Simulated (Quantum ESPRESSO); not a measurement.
Crystal: CrN.

```
Cr N
1.0
     0.00000    2.19986    2.19986
     2.19986    0.00000    2.19986
     2.19986    2.19986    0.00000
Cr N
1 1
Direct
  0.75000 0.75000 0.75000
  0.00000 0.00000 0.00000
```

The cell comes from a database or a generator and needn't be the stable form of this composition.

| Quantity | Value |
| --- | --- |
| Program | Quantum ESPRESSO 7.5 |
| Task | phonons |
| Functional | PBEsol |
| Potentials or basis | PseudoDojo 0.4.1 SR PBEsol standard |
| Cutoff | 1279 eV |
| Density cutoff | 5116 eV |
| k mesh | 10 × 10 × 10 |
| Occupations | cold, width 0.2 eV |
| Spin | collinear spin, ferromagnetic start |
| Starting moments | [3.0, 0.0] μB |
| Target pressure | 20 GPa |
| Mixing beta | 0.3 |
| Most SCF iterations | 120 |
| SCF threshold | 4e-10 Ry |

The cell and the atoms were relaxed first at 20 GPa, to 9.43 Å³/atom (a = 2.988 Å, b = 2.988 Å, c = 2.988 Å, α = 60.00°, β = 60.00°, γ = 60.00°), and the response was taken there.

Where do the zone-centre optical modes lie?

T2 at 604 cm⁻¹ (IR and Raman).

Optical modes at Γ, degenerate ones joined:
| cm⁻¹ | components | symmetry | active in |
| --- | --- | --- | --- |
| 604 | 3 | T2 | IR and Raman |

Caveat: the mesh is thin for the phonons of a metal; the cell is more than 3 GPa from zero pressure, which shifts response properties; before the sum rule the acoustic modes lie tens of cm⁻¹ from zero, a sign that the density grid also shifts the optical modes; a cell with one magnetic atom can't hold antiferromagnetic order, which such compounds often take.

Cost: the PBEsol phonon run behind this took 5.2 min on 4 MPI ranks of AMD EPYC 7R13 (Zen 3). The host was shared with other jobs, which can slow a run.
